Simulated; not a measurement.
# LaSe: lattice vibrations and screening

This session takes LaSe and sets out to relax to small forces and stress and compute the phonons at Γ and, if it has a gap, its response to an electric field.

Program: an electronic-structure code. Level of theory: DFT PBE, scalar-relativistic, plane waves, PAW. These are calculated values, not measurements.

**The experiment to reproduce.**

From “Elastic constants and high-pressure structural transitions in lanthanum monochalcogenides from experiment and theory”, 2007, arxiv:cond-mat/0701778, for a powder of LaSe: lattice constant a 6.067 Å.

The runs below are set against these values where they give the same quantity.

### Step 1. The system as given

The structure is cubic, space group Fm-3m (No. 225). Conventional cell: a = 6.106 Å, b = 6.106 Å, c = 6.106 Å, α = 90.00°, β = 90.00°, γ = 90.00°. La (site symmetry m-3m) is surrounded by 6 Se at 3.05 Å. Se (site symmetry m-3m) has 6 La at 3.05 Å as nearest neighbours.

Structure file:

```cif
data_structure
_symmetry_space_group_name_H-M 'Fm-3m'
_symmetry_Int_Tables_number 225
_cell_length_a 6.1058
_cell_length_b 6.1058
_cell_length_c 6.1058
_cell_angle_alpha 90.000
_cell_angle_beta 90.000
_cell_angle_gamma 90.000
_cell_volume 227.63
loop_
_atom_site_label
_atom_site_type_symbol
_atom_site_symmetry_multiplicity
_atom_site_Wyckoff_symbol
_atom_site_fract_x
_atom_site_fract_y
_atom_site_fract_z
_atom_site_occupancy
La1 La 4 a 0.00000 0.00000 0.00000 1
Se1 Se 4 b 0.50000 0.00000 0.00000 1
```

It is the result of an earlier relaxation at this level (volume 28.45 Å³/atom; gap on the mesh: none (metal)).

### Step 2. Relaxing to 0.001 eV/Å, with the smearing for a metal

Response runs need a geometry at rest under their own mesh and occupations; hence this stricter relaxation.

Input file input.yaml:

```yaml
crystal:
  lattice:
    - [0.0, 3.052917535, 3.052917535]
    - [3.052917535, 0.0, 3.052917535]
    - [3.052917535, 3.052917535, 0.0]
  atoms:
    - { symbol: La, position: [0.0, 0.0, 0.0] }
    - { symbol: Se, position: [0.5, 0.5, 0.5] }
basis:
  ecutwfc: 420
kpoints:
  mp_grid: { grid: [12, 12, 12] }
hamiltonian:
  xc: pbe
scf:
  occupations: { method: fermi_dirac, width: 0.15 }
output:
  forces: true
  stress: true
  eigenvalues: true
relax:
  adjacent_minimum: "off"
  f_tol: 0.001
  max_steps: 60
  cell: { stress_tol: 0.01 }
```

Command:

```sh
$ dft run input.yaml --threads 1 --pin off --max-ram 2560MiB --backend cpu --events-out ev --progress --plain --runs-dir out
```

Log:

```text
Warning: RAYON_NUM_THREADS=1 ignored (pool sized by the plan → 1); use --threads N
band count auto-derived: 19 (N_el = 27.0; filled up to band 14; 18 by the electrons, moments and atoms)
Engine: dft, aarch64-unknown-linux-gnu
Pseudopotentials: kind: paw
Pseudopotential: La, paw, valence charge 11, recommended cutoff 420 eV (normal), La.paw
Pseudopotential: Se, paw, valence charge 16, recommended cutoff 420 eV (normal), Se.paw
Functional definition: PBE
  parameter kappa = 0.804
  parameter beta = 0.06672455060314922
  exchange = pbe_x(kappa = kappa, mu = beta*pi^2/3)
  correlation = pbe_c(beta = beta)
Crystal: 2 atoms, lattice volume = 56.908 Å³
Basis set: ecut = 420 eV, 1139 PW (Γ), exchange–correlation on 60×60×60 points (8 copies of the dense FFT grid, shifted against one another)
Bands: 19, of which v1, the nominal top of the filled ones, is band 14 counted from 1 (13 counted from 0)
Symmetry: 48 space group operations
Space group: Fm-3m (ITA 225), of the structure as read, at distance tolerance 3.8e-5 Å
k-points: 72 of 1728
Non-local potential: La, projectors of the file, l = 0: 3, l = 1: 2, l = 2: 2, l = 3: 3
Non-local potential: Se, projectors of the file, l = 0: 2, l = 1: 2, l = 2: 3, l = 3: 1
PAW form: soft (Blöchl's): semilocal exchange-correlation on the pseudo side does not see the compensation charge
PAW one-centre angular grid: La, 590 points (default); XC on 64 Gauss nodes
PAW one-centre angular grid: Se, 590 points (default); XC on 64 Gauss nodes
Initial density: superposition of atomic densities (neutral atoms: chi_scale 0, normalization atom), corrected by the library's trained network
Initial wavefunctions: pseudopotential atomic-orbital guess
Functional: x = pbe(κ = 0.804, μ = 0.2195149727645171), c = pbe(β = 0.06672455060314922)
SCF iter   1: F=—  HF=-11723.205825 eV  |F-HF|=—  |Δ(HF+E_count)|=         —  Δρ=8.32e-4  dr2=2.03e-4  ethr=1.77e-3  ⟨swp⟩=5.3  Hψ=12027  notcnv=0
automatic band count: the SCF goes on with 24 bands, as 19 were too few: the levels above may hold too much charge
preconditioner: auto → Kerker (q_TF=auto, 2.409 Å⁻¹)  [metal: Δε(μ)=0.099 eV  Ē_g=12.234 eV  σ=0.150 eV  W_gap=0.16  n_scr=14 (ndim 8)  ℏωp=19.1 eV  f_vac=0.000  D(μ)=1.22/eV (n_scr^D=8)]
SCF iter   2: F=—  HF=-11723.205545 eV  |F-HF|=—  |Δ(HF+E_count)|=   2.80e-4  Δρ=4.87e-4  dr2=1.08e-4  ethr=7.52e-7  ⟨swp⟩=2.0  Hψ=3360  notcnv=0
SCF iter   3: F=—  HF=-11723.205585 eV  |F-HF|=—  |Δ(HF+E_count)|=   4.03e-5  Δρ=1.38e-4  dr2=8.82e-6  ethr=3.99e-7  ⟨swp⟩=2.0  Hψ=2700  notcnv=0
SCF iter   4: F=—  HF=-11723.205576 eV  |F-HF|=—  |Δ(HF+E_count)|=   8.65e-6  Δρ=7.28e-5  dr2=2.27e-6  ethr=3.27e-8  ⟨swp⟩=2.0  Hψ=2694  notcnv=0
SCF iter   5: F=—  HF=-11723.205577 eV  |F-HF|=—  |Δ(HF+E_count)|=   9.72e-7  Δρ=2.73e-5  dr2=5.19e-7  ethr=8.41e-9  ⟨swp⟩=2.0  Hψ=2693  notcnv=0
SCF iter   6: F=-11723.205577 eV  HF=-11723.205577 eV  |F-HF|=1.38e-8  |Δ(HF+E_count)|=   3.22e-7  Δρ=6.85e-6  dr2=2.48e-8  ethr=3.70e-10  ⟨swp⟩=3.0  Hψ=5499  notcnv=0
SCF 1 converged in 6 iterations: F = -11723.205577 eV  dr2 = 2.48e-8
relax step   1: F+E_penalty+E_count = -11723.20557745 eV  Δ(F+E_penalty+E_count) = +0.000e0 eV  max|allowed force component| = 1.791e-30 eV/Å  Δτ_max = 0.0000 Å  P = +0.198 GPa  Ω = 56.908 Å³  (6 SCF iters, dr2 threshold 1.00e-7 eV, accepted)
Crystal: 2 atoms, lattice volume = 57.228 Å³
Bands: 24, of which v1, the nominal top of the filled ones, is band 14 counted from 1 (13 counted from 0)
Initial density: handed on by an earlier stage of this run
Initial wavefunctions: those handed on with the density
iter 1 solved again at ethr=2.51e-7 eV; its pass at ethr=3.10e-3 eV (dr2=6.78e-5 eV) is discarded
SCF iter   1: F=—  HF=-11723.205608 eV  |F-HF|=—  |Δ(HF+E_count)|=         —  Δρ=2.53e-4  dr2=6.74e-5  ethr=2.51e-7  ⟨swp⟩=2.2  Hψ=8846  notcnv=0
preconditioner: auto → Kerker (q_TF=auto, 2.407 Å⁻¹)  [metal: Δε(μ)=0.092 eV  Ē_g=12.215 eV  σ=0.150 eV  W_gap=0.15  n_scr=14 (ndim 8)  ℏωp=19.0 eV  f_vac=0.000  D(μ)=1.23/eV (n_scr^D=8)]
SCF iter   2: F=—  HF=-11723.205590 eV  |F-HF|=—  |Δ(HF+E_count)|=   1.75e-5  Δρ=1.39e-4  dr2=1.84e-5  ethr=2.50e-7  ⟨swp⟩=2.0  Hψ=1878  notcnv=0
SCF iter   3: F=—  HF=-11723.205584 eV  |F-HF|=—  |Δ(HF+E_count)|=   6.30e-6  Δρ=3.44e-5  dr2=9.26e-7  ethr=6.81e-8  ⟨swp⟩=2.9  Hψ=2677  notcnv=0
SCF iter   4: F=—  HF=-11723.205584 eV  |F-HF|=—  |Δ(HF+E_count)|=   2.47e-7  Δρ=1.66e-5  dr2=1.93e-7  ethr=3.43e-9  ⟨swp⟩=2.0  Hψ=2701  notcnv=0
SCF iter   5: F=-11723.205584 eV  HF=-11723.205584 eV  |F-HF|=1.08e-9  |Δ(HF+E_count)|=   2.34e-9  Δρ=5.07e-6  dr2=2.08e-8  ethr=3.65e-10  ⟨swp⟩=4.0  Hψ=4743  notcnv=0
SCF 2 converged in 5 iterations: F = -11723.205584 eV  dr2 = 2.08e-8
relax step   2: F+E_penalty+E_count = -11723.20558380 eV  Δ(F+E_penalty+E_count) = -6.348e-6 eV  max|allowed force component| = 8.382e-31 eV/Å  Δτ_max = 0.0000 Å  P = -0.179 GPa  Ω = 57.228 Å³  energy of the carried Pulay correction = -1.169e-5 eV  (5 SCF iters, dr2 threshold 9.85e-8 eV, accepted)
Crystal: 2 atoms, lattice volume = 57.076 Å³
iter 1 solved again at ethr=5.39e-8 eV; its pass at ethr=3.10e-3 eV (dr2=1.46e-5 eV) is discarded
SCF iter   1: F=—  HF=-11723.205681 eV  |F-HF|=—  |Δ(HF+E_count)|=         —  Δρ=1.19e-4  dr2=1.49e-5  ethr=5.39e-8  ⟨swp⟩=2.0  Hψ=8815  notcnv=0
preconditioner: auto → Kerker (q_TF=auto, 2.408 Å⁻¹)  [metal: Δε(μ)=0.094 eV  Ē_g=12.220 eV  σ=0.150 eV  W_gap=0.15  n_scr=14 (ndim 8)  ℏωp=19.0 eV  f_vac=0.000  D(μ)=1.23/eV (n_scr^D=8)]
SCF iter   2: F=—  HF=-11723.205676 eV  |F-HF|=—  |Δ(HF+E_count)|=   5.34e-6  Δρ=6.40e-5  dr2=3.99e-6  ethr=5.39e-8  ⟨swp⟩=2.0  Hψ=1881  notcnv=0
SCF iter   3: F=—  HF=-11723.205675 eV  |F-HF|=—  |Δ(HF+E_count)|=   1.48e-6  Δρ=1.51e-5  dr2=1.70e-7  ethr=1.48e-8  ⟨swp⟩=2.8  Hψ=2623  notcnv=0
SCF iter   4: F=-11723.205675 eV  HF=-11723.205675 eV  |F-HF|=4.38e-9  |Δ(HF+E_count)|=   5.56e-8  Δρ=7.17e-6  dr2=2.98e-8  ethr=2.95e-10  ⟨swp⟩=4.7  Hψ=5927  notcnv=0
SCF 3 converged in 4 iterations: F = -11723.205675 eV  dr2 = 2.98e-8
relax step   3: F+E_penalty+E_count = -11723.20567455 eV  Δ(F+E_penalty+E_count) = -9.076e-5 eV  max|allowed force component| = 9.203e-31 eV/Å  Δτ_max = 0.0000 Å  P = -0.001 GPa  Ω = 57.076 Å³  energy of the carried Pulay correction = -6.148e-6 eV  (4 SCF iters, dr2 threshold 7.97e-8 eV, accepted)
Initial wavefunctions: pseudopotential atomic-orbital guess (no wavefunctions were taken with the density)
iter 1 solved again at ethr=9.34e-8 eV; its pass at ethr=3.10e-3 eV (dr2=2.52e-5 eV) is discarded
SCF iter   1: F=—  HF=-11723.205683 eV  |F-HF|=—  |Δ(HF+E_count)|=         —  Δρ=7.08e-6  dr2=3.00e-8  ethr=9.34e-8  ⟨swp⟩=3.0  Hψ=11856  notcnv=0
preconditioner: auto → Kerker (q_TF=auto, 2.408 Å⁻¹)  [metal: Δε(μ)=0.094 eV  Ē_g=12.221 eV  σ=0.150 eV  W_gap=0.15  n_scr=14 (ndim 8)  ℏωp=19.0 eV  f_vac=0.000  D(μ)=1.23/eV (n_scr^D=8)]
SCF iter   2: F=—  HF=-11723.205682 eV  |F-HF|=—  |Δ(HF+E_count)|=   8.88e-7  Δρ=4.55e-6  dr2=1.47e-8  ethr=1.11e-10  ⟨swp⟩=2.1  Hψ=2592  notcnv=0
SCF iter   3: F=—  HF=-11723.205682 eV  |F-HF|=—  |Δ(HF+E_count)|=   1.46e-9  Δρ=1.12e-6  dr2=1.01e-9  ethr=5.43e-11  ⟨swp⟩=2.9  Hψ=2737  notcnv=0
SCF iter   4: F=—  HF=-11723.205682 eV  |F-HF|=—  |Δ(HF+E_count)|=  3.97e-10  Δρ=6.94e-7  dr2=2.18e-10  ethr=3.75e-12  ⟨swp⟩=2.0  Hψ=2664  notcnv=0
SCF iter   5: F=—  HF=-11723.205682 eV  |F-HF|=—  |Δ(HF+E_count)|=  5.28e-11  Δρ=1.19e-7  dr2=7.35e-12  ethr=8.09e-13 (applied; sched 1.00e-12)  ⟨swp⟩=2.8  Hψ=2652  notcnv=0
SCF iter   6: F=—  HF=-11723.205682 eV  |F-HF|=—  |Δ(HF+E_count)|=  3.64e-12  Δρ=3.89e-8  dr2=8.60e-13  ethr=2.72e-14 (applied; sched 1.00e-12)  ⟨swp⟩=2.0  Hψ=2711  notcnv=0
SCF iter   7: F=-11723.205682 eV  HF=-11723.205682 eV  |F-HF|=1.82e-12  |Δ(HF+E_count)|=    0.00e0  Δρ=7.27e-9  dr2=3.59e-14  ethr=1.00e-12  ⟨swp⟩=4.0  Hψ=5028  notcnv=0
SCF 4 converged in 7 iterations: F = -11723.205682 eV  dr2 = 3.59e-14
relax step   4: F+E_penalty+E_count = -11723.20568193 eV  Δ(F+E_penalty+E_count) = -7.380e-6 eV  max|allowed force component| = 7.231e-31 eV/Å  Δτ_max = 0.0000 Å  P = -0.001 GPa  Ω = 57.076 Å³  stress off target by 1.00e-3 GPa  SCF on the basis re-selected at this cell (its energy is not comparable with the rows above)  (7 SCF iters)
basis re-selected at this cell: Δ(F+E_penalty+E_count) = -7.380e-6 eV, ΔP = -0.000 GPa vs the last step (what re-selecting the basis moved, of the pressure what is left beyond the Pulay correction that the steps carried, after the strain that the cell walked since its last selection, with what the two solves' SCF thresholds leave and, on support functions, any second-order correction that the steps lacked; it is no measure of the basis error at this ecutwfc). This SCF's stress stands 1.00e-3 GPa from its target on what of the cell is left free (relax.cell.stress_tol is 1.00e-2 GPa) and its largest allowed force component is 7.23e-31 eV/Å (relax.f_tol is 1.00e-3 eV/Å): within both
SCF converged after 7 iterations
Free energy (F): -11723.205682 eV
Harris-Foulkes:  -11723.205682 eV  (|F-HF|=1.82e-12)
Internal energy: -11723.113594 eV  (E = F + TS)
E sigma→0 (E₀):  -11723.159638 eV
Entropy (-TS):   -0.092088 eV (-46.044 meV/atom)
Fermi energy:    11.849962 eV
--- Per-component energies (eV) ---
  E_band       = -385.945714
  E_kinetic    = 311.649176
  E_local      = -2842.997951  (includes V_loc(G=0)·N_el)
  E_nonlocal   = -499.132973
  E_hartree    = 1368.463482
  E_xc         = -244.349684
  E_vxc        = -246.921682  (∫ρ·V_xc dr)
  E_paw        = -7328.686323  (= ΣΔE_a)
  E_vpaw       = 154.531348  (= ΣTr[D̂ρ^β])
  E_aug_tail   = -0.000592  (compensation charges beyond the density's cutoff)
  E_ewald      = -2488.058729
  E_smearing   = -0.092088  (= −TS)
  E_closure    = 0.000000  (closes the sum)
  Σ components = -11723.205682   (vs F -11723.205682, Δ=0.00e0)
--- Forces (eV/Å), atoms counted from 1 ---
  atom   1  La    -0.00000000     0.00000000    -0.00000000
  atom   2  Se     0.00000000     0.00000000    -0.00000000
  max |Σ_I F_I| component: 1.58e-30 eV/Å
--- Stress (GPa, compression-positive) ---
       -0.001003       0.000000      -0.000000
       -0.000000      -0.001003       0.000000
        0.000000       0.000000      -0.001003
  P = ⅓ Tr σ = -0.0010 GPa (-0.010 kbar)
--- Band table (eV; the first three rows and the last of 72) ---
  k-point 0: bands = ["-36.6096", "-36.6096", "-36.6011", "-36.6011", "-36.6011", "-21.4454", "-5.0405", "-5.0405", "-5.0405", "-2.2380", "8.9160", "8.9160", "8.9160", "11.9999", "11.9999", "11.9999", "12.8443", "12.8616", "12.8616", "12.9901", "13.5489", "13.5489", "13.5489", "13.9681"]
  k-point 1: bands = ["-36.6096", "-36.6096", "-36.6011", "-36.6011", "-36.6011", "-21.4424", "-5.1190", "-5.0427", "-5.0427", "-2.1395", "8.6342", "8.7662", "8.7662", "11.9733", "12.0914", "12.0914", "13.0038", "13.0038", "13.0884", "13.1465", "13.5498", "13.5684", "13.5684", "14.0258"]
  k-point 2: bands = ["-36.6096", "-36.6096", "-36.6010", "-36.6010", "-36.6010", "-21.4343", "-5.3123", "-5.0488", "-5.0488", "-1.8903", "8.0147", "8.4195", "8.4195", "11.9617", "12.3366", "12.3366", "13.2242", "13.2242", "13.2655", "13.5522", "13.6326", "13.6326", "13.6952", "14.3558"]
  k-point 71: bands = ["-36.6097", "-36.6096", "-36.6010", "-36.6010", "-36.6009", "-21.3865", "-5.3814", "-5.3685", "-5.3685", "-1.6648", "7.4067", "8.1368", "8.1368", "12.3127", "12.3127", "13.3159", "13.3159", "13.3746", "13.4751", "13.4841", "14.0972", "14.0972", "15.0412", "15.3698"]
--- Relaxed structure (3 steps of the walk, 3 accepted, 1 SCFs on fresh bases) ---
  F+E_penalty+E_count = -11723.20568193 eV   max|allowed force component| = 7.231e-31 eV/Å   (the final SCF, on the basis selected at the relaxed cell)
  cell:  # Å, volume = 57.0761 Å³
    - [3.566685767539084e-34, 3.055915456126697, 3.055915456126697]
    - [3.055915456126697, 4.585834829606031e-34, 3.055915456126697]
    - [3.055915456126697, 3.055915456126697, 2.5469394615695064e-35]
  atoms:
    - { symbol: La, position: [-2.464253868290778e-37, 4.928507736605463e-37, 8.21417956101757e-37] }
    - { symbol: Se, position: [0.5, 0.5, 0.5] }
```

Wall time 23 s (1 thread of an Arm CPU, shared host); peak memory 0.4 GiB.

The steps of the relaxation:

| step | E - E(step 1) (eV/cell) | largest force component (eV/Å) | pressure (GPa) | volume (Å³) |
| --- | --- | --- | --- | --- |
| 1 | 0.0000 | 0.0000 | 0.20 | 56.91 |
| 2 | 0.0000 | 0.0000 | -0.18 | 57.23 |
| 3 | -0.0001 | 0.0000 | 0.00 | 57.08 |
| 4 | -0.0001 | 0.0000 | 0.00 | 57.08 |

Step 1 is the start. Step 4 repeats the geometry before it on a plane-wave basis chosen anew for that cell, so its energy need not be comparable with the rows above.

Lengths and angles in the start's conventional setting:

|  | before | after | change |
| --- | --- | --- | --- |
| a (Å) | 6.106 | 6.112 | +0.1 % |
| b (Å) | 6.106 | 6.112 | +0.1 % |
| c (Å) | 6.106 | 6.112 | +0.1 % |
| volume (Å³/atom) | 28.45 | 28.54 | +0.3 % |
| shortest distance (Å) | 3.053 | 3.056 | +0.1 % |
| space group (0.01 Å) | Fm-3m | Fm-3m | same |

The run keeps the 48 symmetry operations of the start, so it could not have lowered the symmetry.

### Step 3. Phonons at the zone centre

Input file input.yaml:

```yaml
crystal:
  lattice:
    - [0.0, 3.0559154561, 3.0559154561]
    - [3.0559154561, 0.0, 3.0559154561]
    - [3.0559154561, 3.0559154561, 0.0]
  atoms:
    - { symbol: La, position: [0.0, 0.0, 0.0] }
    - { symbol: Se, position: [0.5, 0.5, 0.5] }
basis:
  ecutwfc: 420
kpoints:
  mp_grid: { grid: [12, 12, 12] }
hamiltonian:
  xc: pbe
scf:
  occupations: { method: fermi_dirac, width: 0.15 }
output:
  eigenvalues: true
phonons:
  method: dfpt
  eigenvectors: true
```

Command:

```sh
$ dft run input.yaml --threads 1 --pin off --max-ram 2560MiB --backend cpu --events-out ev --progress --plain --runs-dir out
```

Log:

```text
Warning: RAYON_NUM_THREADS=1 ignored (pool sized by the plan → 1); use --threads N
band count auto-derived: 19 (N_el = 27.0; filled up to band 14; 18 by the electrons, moments and atoms)
[... 9 set-up lines as earlier in the session ...]
Crystal: 2 atoms, lattice volume = 57.076 Å³
Basis set: ecut = 420 eV, 1139 PW (Γ), exchange–correlation on 60×60×60 points (8 copies of the dense FFT grid, shifted against one another)
Bands: 19, of which v1, the nominal top of the filled ones, is band 14 counted from 1 (13 counted from 0)
[... 1 set-up line as earlier in the session ...]
k-points: 163 of 1728 (irreducible under 8 space group operations, time reversal used)
[... 8 set-up lines as earlier in the session ...]
SCF iter   1: F=—  HF=-11723.206037 eV  |F-HF|=—  |Δ(HF+E_count)|=         —  Δρ=8.22e-4  dr2=1.92e-4  ethr=1.77e-3  ⟨swp⟩=5.3  Hψ=27194  notcnv=0
automatic band count: the SCF goes on with 24 bands, as 19 were too few: the levels above may hold too much charge
preconditioner: auto → Kerker (q_TF=auto, 2.408 Å⁻¹)  [metal: Δε(μ)=0.097 eV  Ē_g=12.224 eV  σ=0.150 eV  W_gap=0.16  n_scr=14 (ndim 8)  ℏωp=19.0 eV  f_vac=0.000  D(μ)=1.22/eV (n_scr^D=8)]
SCF iter   2: F=—  HF=-11723.205653 eV  |F-HF|=—  |Δ(HF+E_count)|=   3.84e-4  Δρ=5.00e-4  dr2=1.22e-4  ethr=7.13e-7  ⟨swp⟩=2.0  Hψ=7617  notcnv=0
SCF iter   3: F=—  HF=-11723.205680 eV  |F-HF|=—  |Δ(HF+E_count)|=   2.68e-5  Δρ=1.50e-4  dr2=1.03e-5  ethr=4.52e-7  ⟨swp⟩=2.0  Hψ=6066  notcnv=0
SCF iter   4: F=—  HF=-11723.205681 eV  |F-HF|=—  |Δ(HF+E_count)|=   9.44e-7  Δρ=6.79e-5  dr2=1.98e-6  ethr=3.80e-8  ⟨swp⟩=2.0  Hψ=6175  notcnv=0
SCF iter   5: F=—  HF=-11723.205682 eV  |F-HF|=—  |Δ(HF+E_count)|=   1.06e-6  Δρ=2.87e-5  dr2=5.22e-7  ethr=7.32e-9  ⟨swp⟩=1.5  Hψ=3996  notcnv=0
SCF iter   6: F=—  HF=-11723.205682 eV  |F-HF|=—  |Δ(HF+E_count)|=   3.34e-7  Δρ=6.38e-6  dr2=2.30e-8  ethr=1.93e-9  ⟨swp⟩=2.0  Hψ=4523  notcnv=0
SCF iter   7: F=—  HF=-11723.205682 eV  |F-HF|=—  |Δ(HF+E_count)|=   1.43e-8  Δρ=1.51e-6  dr2=1.14e-9  ethr=8.50e-11  ⟨swp⟩=2.0  Hψ=5426  notcnv=0
SCF iter   8: F=—  HF=-11723.205682 eV  |F-HF|=—  |Δ(HF+E_count)|=  1.86e-10  Δρ=4.58e-7  dr2=1.12e-10  ethr=4.21e-12  ⟨swp⟩=2.0  Hψ=6660  notcnv=0
SCF iter   9: F=-11723.205682 eV  HF=-11723.205682 eV  |F-HF|=0.00e0  |Δ(HF+E_count)|=  3.46e-11  Δρ=9.34e-8  dr2=4.32e-12  ethr=1.00e-12  ⟨swp⟩=4.2  Hψ=15382  notcnv=0
SCF 1 converged in 9 iterations: F = -11723.205682 eV  dr2 = 4.32e-12
DFPT response loops at Γ: preconditioner auto → Kerker (q_TF=auto, 2.408 Å⁻¹) (partly filled bands, converged f_vac=0.000); β = 1.00, the filter's whole step (`scf.mixing.beta` (0.50) is not read by the response loops under this deck's `scf.mixing.preconditioner`; to damp them name `kerker` or `kerker_dos`, under which they read `scf.mixing.beta`, and type it under 1.00, their step now; both keys bind the ground state too); Broyden in place of MSR1
SCF converged after 9 iterations
Free energy (F): -11723.205682 eV
Harris-Foulkes:  -11723.205682 eV  (|F-HF|=0.00e0)
Internal energy: -11723.113594 eV  (E = F + TS)
E sigma→0 (E₀):  -11723.159638 eV
Entropy (-TS):   -0.092088 eV (-46.044 meV/atom)
Fermi energy:    11.849962 eV
--- Per-component energies (eV) ---
  E_band       = -385.945645
  E_kinetic    = 311.649167
  E_local      = -2842.997905  (includes V_loc(G=0)·N_el)
  E_nonlocal   = -499.132951
  E_hartree    = 1368.463439
  E_xc         = -244.349679
  E_vxc        = -246.921676  (∫ρ·V_xc dr)
  E_paw        = -7328.686344  (= ΣΔE_a)
  E_vpaw       = 154.531336  (= ΣTr[D̂ρ^β])
  E_aug_tail   = -0.000592  (compensation charges beyond the density's cutoff)
  E_ewald      = -2488.058729
  E_smearing   = -0.092088  (= −TS)
  E_closure    = 0.000000  (closes the sum)
  Σ components = -11723.205682   (vs F -11723.205682, Δ=0.00e0)
--- Band table (eV; the first three rows and the last of 163) ---
  k-point 0: bands = ["-36.6096", "-36.6096", "-36.6011", "-36.6011", "-36.6011", "-21.4454", "-5.0405", "-5.0405", "-5.0405", "-2.2380", "8.9160", "8.9160", "8.9160", "11.9999", "11.9999", "11.9999", "12.8443", "12.8616", "12.8616", "12.9901", "13.5489", "13.5489", "13.5489", "13.9681"]
  k-point 1: bands = ["-36.6096", "-36.6096", "-36.6010", "-36.6010", "-36.6010", "-21.4424", "-5.1190", "-5.0427", "-5.0427", "-2.1395", "8.6342", "8.7662", "8.7662", "11.9733", "12.0914", "12.0914", "13.0038", "13.0038", "13.0884", "13.1465", "13.5498", "13.5684", "13.5684", "14.0258"]
  k-point 2: bands = ["-36.6096", "-36.6096", "-36.6010", "-36.6010", "-36.6010", "-21.4343", "-5.3123", "-5.0488", "-5.0488", "-1.8903", "8.0147", "8.4195", "8.4195", "11.9617", "12.3366", "12.3366", "13.2242", "13.2242", "13.2655", "13.5522", "13.6326", "13.6326", "13.6952", "14.3558"]
  k-point 162: bands = ["-36.6097", "-36.6096", "-36.6010", "-36.6010", "-36.6009", "-21.3865", "-5.3814", "-5.3685", "-5.3685", "-1.6648", "7.4067", "8.1368", "8.1368", "12.3127", "12.3127", "13.3159", "13.3159", "13.3746", "13.4751", "13.4841", "14.0972", "14.0972", "15.0412", "15.3698"]
--- Phonons (Γ-DFPT): 2 representative perturbations + reference, on 163 of 1728 k-points (Σ response iterations 6) ---
  k mesh reduced under 8 symmetry operations, with k and −k counted as one. Each operation leaves every solved perturbation unchanged. A smaller set is not used because it would not reduce the number of displacements times k-points to solve
  ASR residual: 7.795e-5 → 0.000e0 eV/Å²; symmetrization residual: 5.110e-6 eV/Å²
  ASR residual per site (eV/Å²): 1.26e-5 7.80e-5
  Γ frequencies (cm⁻¹): 0.00 0.00 0.00 173.50 173.50 173.50
  non-analytic LO–TO correction: not included (Born effective charges unavailable; polar crystals: no LO–TO splitting at Γ)
```

Wall time 78 s (1 thread of an Arm CPU, shared host); peak memory 0.91 GiB.

The optical modes at Γ, the three translations left out (i: imaginary):

```tsv
cm⁻¹	meV	modes
174	21.5	3
```

Displacements in the lowest optical mode (174 cm⁻¹), eigenvector over the root of the mass, scaled so that the longest move is 1. It is one member of a degenerate level, so its direction within the level is arbitrary.

```tsv
atom	x	y	z
La1	0.00	0.00	0.57
Se2	0.00	0.00	-1.00
```

### Step 4. What came out

| quantity | value |
| --- | --- |
| optical modes at Γ | 174 cm⁻¹ |

**Reading.** No zone-centre mode is imaginary. That tests stability at Γ alone. Spin-orbit coupling is left out for La. The runs have no spin, so no magnetic state was tried. In a metal such response values depend on mesh and smearing, which were not converged here. Against the measured lattice constant a of LaSe, 6.067 Å (powder; “Elastic constants and high-pressure structural transitions in lanthanum monochalcogenides from experiment and theory”, 2007, arxiv:cond-mat/0701778), the calculated 6.112 Å is off by +0.7 %. That is the cell relaxed with PBE. The calculation is for a static lattice.
